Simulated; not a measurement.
BW:

```
W B
1.0
     1.58091   -4.24112    0.00000
     1.58091    4.24112    0.00000
     0.00000    0.00000    3.09513
W B
2 2
Cartesian
  1.5809 3.0145 0.7738
  1.5809 -3.0145 2.3213
  1.5809 0.5176 0.7738
  1.5809 -0.5176 2.3213
```

The cell comes from a database or a generator and needn't be the stable form of this composition.

Base run:

```yaml
Program: an electronic-structure code
Functional: r2SCAN
Potentials_or_basis: built-in PAW
Cutoff: "500 eV (not typed: the program's choice for these potentials)"
k_mesh: 9 × 9 × 9
Occupations: fermi-dirac, width 0.05 eV
Spin: no spin polarisation
Hubbard_terms: W d U = 5 eV
```

Its results: band gap on the k mesh none (metal or under the smearing width); pressure 0.6 GPa; largest force 0.127 eV/Å.

Question: After a change of settings the same cell gave: band gap on the k mesh none (metal or under the smearing width); pressure 0.0 GPa; largest force 0.082 eV/Å. Which change was it?
A. hubbard terms from W d U = 5 eV to W d U = 4 eV
B. hubbard terms from W d U = 5 eV to none; hubbard projectors from ortho-atomic (the default) to none
C. hubbard terms from W d U = 5 eV to W d U = 8 eV

Answer: A.

Caveats: U without spin polarisation on a metal has little footing; the PAW data sets come from PBE, with cores solved anew for the run's functional, which leaves a small shift of forces and pressure; the U is typed as a test and isn't derived for this compound; the density of states is complete only up to the lowest level of the last band computed.

Time and hardware: 8 timed runs behind this (inputs of 4 atoms) took 25 to 31 s of wall time each (median 30 s), on 2 threads of Arm Neoverse V1. Launch command: `dft run input.yaml --threads 2 --pin off --max-ram 5632MiB --backend cpu --events-out ev --progress --plain --runs-dir out`. The hosts were shared, and the program was a development build.
